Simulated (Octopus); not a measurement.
# AlP (F-43m) in Octopus: reference runs

Aim: a first look at AlP with PBE, on the cell as given and on a disturbed one.

Program: Octopus 16.4. These are calculated values, not measurements. Logs are shortened: lines on timing, memory, paths and dates and some standing lists are left out, and cuts for length are marked.

**Experimental background.**

From a printed reference work, data compilation, for a bulk crystal of AlP at 4.2 K: band gap 2.505 eV (indirect).

The results are compared with them further down.

## 1. The structure

It takes space group F-43m (No. 216, cubic). The conventional cell has a = 5.451 Å, b = 5.451 Å, c = 5.451 Å, α = 90.00°, β = 90.00°, γ = 90.00°. P (site symmetry -43m) is surrounded by 4 Al at 2.36 Å. Al (site symmetry -43m) is surrounded by 4 P at 2.36 Å.

## 2. Single point, PBE

File inp:

```
CalculationMode = gs
UnitsOutput = eV_Angstrom
PeriodicDimensions = 3
ExperimentalFeatures = yes
PseudopotentialSet = pseudodojo_pbe
%LatticeParameters
 1*angstrom | 1*angstrom | 1*angstrom
%
%LatticeVectors
 0 | 2.7255 | 2.7255
 2.7255 | 0 | 2.7255
 2.7255 | 2.7255 | 0
%
%ReducedCoordinates
 "P" | 0.75 | 0.75 | 0.75
 "Al" | 0 | 0 | 0
%
%Spacing
 0.18354472*angstrom | 0.18354472*angstrom | 0.18354472*angstrom
%
DerivativesOrder = 8
%KPointsGrid
 8 | 8 | 8
%
KPointsUseSymmetries = yes
XCFunctional = gga_x_pbe + gga_c_pbe
SmearingFunction = fermi_dirac
Smearing = 0.05*eV
ExtraStates = 6
Eigensolver = chebyshev_filter
ConvRelDens = 3e-7
MaximumIter = 120
%Output
 density | cube
 elf | cube
 potential | cube
%
```

Potentials or basis: pseudodojo_pbe (PseudoDojo 0.5, PBE).

On the command line:

```
$ OMP_NUM_THREADS=1 octopus > out.log
```

out.log:

```text
Running octopus

Version                : 16.4
Optional libraries     :

************************** Calculation Mode **************************
Input: [CalculationMode = gs]
**********************************************************************

Input: [SpinComponents = unpolarized]

******************************* Space ********************************
Octopus will run in 3 dimension(s).
Octopus will treat the system as periodic in 3 dimension(s).
**********************************************************************

Input: [AllElectronType = no]
Input: [PseudopotentialSet = pseudodojo_pbe]
Reading Coordinates from ReducedCoordinates block

****************************** Species *******************************
  Species 'P'
    type             : pseudopotential
    file             : 'P.upf'
    file format      : UPF2
    valence charge   : 5.0
    atomic number    :  15
    form on file     : kleinman-bylander
    lmax             : 2
    llocal           : -1
    projectors per l : 2
    total projectors : 6
    application form : kleinman-bylander
    orbitals         :  4
    bound orbitals   :  4

  Species 'Al'
    type             : pseudopotential
    file             : 'Al.upf'
    file format      : UPF2
    valence charge   : 3.0
    atomic number    :  13
    form on file     : kleinman-bylander
    lmax             : 2
    llocal           : -1
    projectors per l : 2
    total projectors : 6
    application form : kleinman-bylander
    orbitals         :  4
    bound orbitals   :  4

**********************************************************************

***************************** Symmetries *****************************
Space group No.  216
International: F-43m
Schoenflies: Td^2
Info: The system has    24 symmorphic symmetries that can be used.
  Index                Rotation matrix                      Fractional translations
    1 :     1   0   0     0   1   0     0   0   1      0.000000    0.000000    0.000000
    2 :     0   0  -1     1   0  -1     0   1  -1      0.000000    0.000000    0.000000
    3 :     0  -1   1     0  -1   0     1  -1   0      0.000000    0.000000    0.000000
    4 :    -1   1   0    -1   0   1    -1   0   0      0.000000    0.000000    0.000000
    5 :    -1   0   0    -1   0   1    -1   1   0      0.000000    0.000000    0.000000
    6 :     1  -1   0     0  -1   0     0  -1   1      0.000000    0.000000    0.000000
[... 16 lines left out ...]
   23 :     1   0  -1     0   0  -1     0   1  -1      0.000000    0.000000    0.000000
   24 :     0  -1   1     1  -1   0     0  -1   0      0.000000    0.000000    0.000000
Info: The system also has     0 nonsymmorphic symmetries (not used for electrons).
**********************************************************************

Input: [CurvMethod = curv_affine]
Input: [DerivativesStencil = stencil_stargeneral]

****************************** Lattice *******************************
  Lattice Vectors [A]
    0.000000    2.725500    2.725500
    2.725500    0.000000    2.725500
    2.725500    2.725500    0.000000
  Cell volume =            40.4919 [A^3]
  Reciprocal-Lattice Vectors [A^-1]
   -1.152667    1.152667    1.152667
    1.152667   -1.152667    1.152667
    1.152667    1.152667   -1.152667
  Cell angles [degree]
    alpha =   60.000
    beta  =   60.000
    gamma =   60.000
**********************************************************************

Checking if the generated full k-point grid is symmetric
[... 115 lines left out ...]
Info: Ground-state allocation done.
Info: Could not find 'restart/gs' directory for restart.
[... 5 lines left out ...]

**************************** Eigensolver *****************************
Input: [Eigensolver = chebyshev_filter]
Input: [SubspaceDiagonalization = standard]
**********************************************************************

Input: [MixField = potential] (what to mix during SCF cycles)
Input: [MixingScheme = broyden]
Info: Mixing uses    4 steps and restarts after   20 steps.
Input: [LCAOStart = lcao_states]
Input: [LCAOScaleFactor = 1.000]
Input: [LCAOMaximumOrbitalRadius = 10.58 A]

** Warning:
**   Cannot do LCAO for all states because there are not enough atomic orbitals.
**   Required: 10. Available: 8. 2 orbitals will be randomized.

Info: Unnormalized total charge =      8.006803
Info: Renormalized total charge =      8.000000

** Warning:
**   Symmetrization discrepancy ratio (scalar) =  4.77875E-05

Info: Setting up Hamiltonian.
Info: Performing initial LCAO calculation with      8 orbitals.
Info: Getting Hamiltonian matrix elements.

Eigenvalues [eV]
 #st  Spin   Eigenvalue      Occupation
#k =       1, k = (  0.000000,  0.000000,  0.000000)
   1   --    -8.919472       2.000000
   2   --     2.688447       2.000000
   3   --     2.689677       2.000000
   4   --     2.689677       2.000000
   5   --     6.781787       2.000000
   6   --     8.847000       0.000000
   7   --     8.866068       0.000000
   8   --     8.866068       0.000000
#k =       2, k = (  0.125000,  0.000000,  0.000000)
   1   --    -8.729172       2.000000
   2   --     1.933143       2.000000
   3   --     2.793592       2.000000
   4   --     2.794954       2.000000
   5   --     7.466295       1.999733
   6   --     9.170018       0.000000
   7   --     9.186775       0.000000
   8   --     9.643388       0.000000
[... 27 further k-points ...]
Fermi energy =     7.912317 eV
Generating random wavefunctions for states        9 and above
Orthogonalizing wavefunctions.
Info: Ground-state restart information will be written to 'restart/gs'.
Info: SCF using complex wavefunctions.
Info: Starting SCF iteration.

** Warning:
**   Symmetrization discrepancy ratio (scalar) =  9.82334E-02

*********************** SCF CYCLE ITER #    1 ************************
 etot  = -2.62243769E+02 abs_ev   =  1.81E+01 rel_ev   =  1.16E+00
 ediff =        9.64E+00 abs_dens =  1.58E+00 rel_dens =  1.97E-01
Matrix vector products: 725
Converged eigenvectors: 0

#  State  KPoint  Eigenvalue [eV]  Occupation    Error
      1       1       -9.073854    2.000000   ( 2.7E-06)
      1       2       -8.913464    2.000000   ( 8.5E-06)
      1       3       -8.859657    2.000000   ( 8.6E-06)
      1       4       -8.656644    2.000000   ( 1.4E-05)
      1       5       -8.507015    2.000000   ( 2.9E-05)
      1       6       -8.468055    2.000000   ( 1.9E-05)
      1      10       -8.259920    2.000000   ( 6.7E-05)
      1       7       -8.154550    2.000000   ( 3.8E-05)
[... 23 lines left out ...]
     10      14       15.469056    0.000000   ( 5.6E-02)
     10      19       15.613580    0.000000   ( 4.7E-02)
     10      26       15.642749    0.000000   ( 5.2E-02)
     10      29       15.690855    0.000000   ( 6.4E-02)
     10      23       15.910727    0.000000   ( 6.5E-02)
     10      17       16.056915    0.000000   ( 4.2E-02)
     10      10       16.356602    0.000000   ( 5.5E-02)
     10      24       18.084961    0.000000   ( 4.7E-02)

Density of states:

-------------------------%--------------------------------------------
-------------------------%--------------------------------------------
-----------------------%-%-----------------%%---%---------------------
----%------------%-----%-%-%-----------%---%%---%---------------------
----%%-----------%-----%-%%%-----------%%--%%-%-%-----%%--------------
----%%-----------%%----%-%%%-----------%%%-%%-%%%-----%%--------------
----%%-----------%%----%-%%%----------%%%%-%%%%%%---%%%%-%-%--%%------
----%%-----------%%---%%%%%%----------%%%%-%%%%%%%%%%%%%-%%%%-%%------
-%%%%%-----------%%-%%%%%%%%%---------%%%%%%%%%%%%%%%%%%-%%%%-%%------
-%%%%%-----------%%%%%%%%%%%%%------%%%%%%%%%%%%%%%%%%%%%%%%%-%%%-----
                                ^

Fermi energy =     3.640414 eV

**********************************************************************

*********************** SCF CYCLE ITER #    2 ************************
 etot  = -2.56587868E+02 abs_ev   =  2.90E+00 rel_ev   =  2.29E-01
 ediff =        2.08E-01 abs_dens =  3.27E-01 rel_dens =  4.08E-02
Matrix vector products: 725
Converged eigenvectors: 0
[... 151 lines left out ...]
*********************** SCF CYCLE ITER #   15 ************************
 etot  = -2.52755383E+02 abs_ev   =  6.48E-07 rel_ev   =  6.07E-08
 ediff =        6.77E-08 abs_dens =  2.58E-07 rel_dens =  3.22E-08
Matrix vector products: 725
Converged eigenvectors: 127

#  State  KPoint  Eigenvalue [eV]  Occupation    Error
      1       1       -8.413988    2.000000   ( 2.0E-08)
      1       2       -8.240759    2.000000   ( 1.7E-08)
      1       3       -8.182649    2.000000   ( 1.5E-08)
      1       4       -7.961235    2.000000   ( 1.3E-08)
      1       5       -7.797345    2.000000   ( 1.3E-08)
      1       6       -7.753039    2.000000   ( 1.6E-08)
      1      10       -7.525601    2.000000   ( 1.4E-08)
      1       7       -7.403650    2.000000   ( 1.2E-08)
[... 23 lines left out ...]
     10      22       14.995297    0.000000   ( 4.8E-03)
     10      26       14.999353    0.000000   ( 6.7E-03)
     10      27       15.052475    0.000000   ( 3.8E-03)
     10      28       15.052842    0.000000   ( 1.7E-03)
     10      21       15.071447    0.000000   ( 5.8E-03)
     10      23       15.110742    0.000000   ( 4.4E-03)
      9      29       15.179281    0.000000   ( 7.9E-03)
     10      29       15.217441    0.000000   ( 5.0E-03)

Density of states:

---------------------------------------------%--------%---------------
---------------------------------------------%--------%------%--------
-------------------%------%------------------%--%%----%------%--------
-------------------%------%----%-------------%--%%----%------%--------
------%------------%------%-%%-%-------------%--%%-%--%---%--%-----%--
-----%%------------%%-----%-%%%%------------%%--%%-%--%---%--%-----%--
-----%%------------%%---%-%-%%%%----------%-%%--%%-%-%%-%-%-%%%%---%-%
-----%%%-----------%%---%-%-%%%%%---------%-%%-%%%%%%%%-%%%-%%%%%%-%-%
---%%%%%-----------%%--%%%%%%%%%%---------%%%%-%%%%%%%%-%%%-%%%%%%%%%%
-%%%%%%%----------%%%%%%%%%%%%%%%%------%%%%%%%%%%%%%%%%%%%%%%%%%%%%%%
                                    ^

Fermi energy =     3.916303 eV

**********************************************************************

Info: SCF converged in   15 iterations

** Warning:
**   Some of the states are not fully converged!

Info: Number of matrix-vector products:      10875
Info: Writing output to static/

Info: Finished writing information to 'restart/gs'.

Octopus emitted 20 warnings.
```

It took 82 s on 1 thread of Intel Xeon Platinum 8259CL at 2.50GHz (Skylake/Cascade Lake), shared host; peak memory 0.27 GiB.

Results:

```
Free energy            : -252.7554 eV
Band gap on the k mesh : 1.57 eV, indirect (least direct gap 3.33 eV)
```

## 3. Single point, PBE (atoms moved at random, drawn with an rms of 0.05 Å)

inp, as its differences from that of step 2:

```diff
@@ -14,4 +14,4 @@
 %ReducedCoordinates
- "P" | 0.75 | 0.75 | 0.75
- "Al" | 0 | 0 | 0
+ "P" | 0.76755 | 0.748622 | 0.730921
+ "Al" | 0.003879 | -0.008762 | -0.00151
 %
```

Potentials or basis: pseudodojo_pbe (PseudoDojo 0.5, PBE).

On the command line:

```
$ OMP_NUM_THREADS=1 octopus > out.log
```

Wall time 11 min (1 thread of Intel Xeon Platinum 8259CL at 2.50GHz (Skylake/Cascade Lake), shared host); peak memory 1.9 GiB.

The run converged. Its results:

```
Free energy            : -252.7330 eV
Largest force          : 0.704 eV/Å
Band gap on the k mesh : 1.39 eV, indirect (least direct gap 3.16 eV)
```

Forces in eV/Å, atoms in the order of the input:
```
P    0.311  0.164 -0.609
Al  -0.311 -0.164  0.609
```

Levels at points of the mesh, in eV from the valence-band top:
```csv
k point,band 1,band 2,band 3,band 4,band 5,band 6,band 7,band 8
"(0.00, 0.00, 0.00)",-11.70,-0.35,-0.13,0.00,3.16,4.35,4.39,4.48
"(0.50, 0.00, 0.00)",-10.04,-5.60,-1.07,-0.86,2.63,4.48,4.73,8.10
"(0.00, 0.50, 0.00)",-10.03,-5.65,-1.08,-0.81,2.65,4.47,4.78,8.10
"(0.00, 0.00, 0.50)",-9.97,-5.85,-0.95,-0.81,2.71,4.64,4.81,8.14
"(0.50, 0.50, 0.00)",-9.35,-5.48,-2.36,-2.19,1.39,2.32,10.91,10.96
"(0.50, 0.00, 0.50)",-9.35,-5.49,-2.28,-2.26,1.40,2.30,10.93,10.95
"(0.00, 0.50, 0.50)",-9.35,-5.49,-2.31,-2.23,1.40,2.31,10.93,10.95
"(0.50, 0.50, 0.50)",-10.00,-5.74,-1.05,-0.78,2.67,4.50,4.84,8.12
```

## 4. How close it comes

Step 2. A measured gap of AlP is 2.505 eV (indirect; 4.2 K; a printed reference work, data compilation); the calculated 1.57 eV misses it by -0.94 eV. The value is that of PBE on a finite k mesh, which can miss the band edges, without temperature or zero-point motion. Semilocal functionals fall short of measured gaps as a rule.
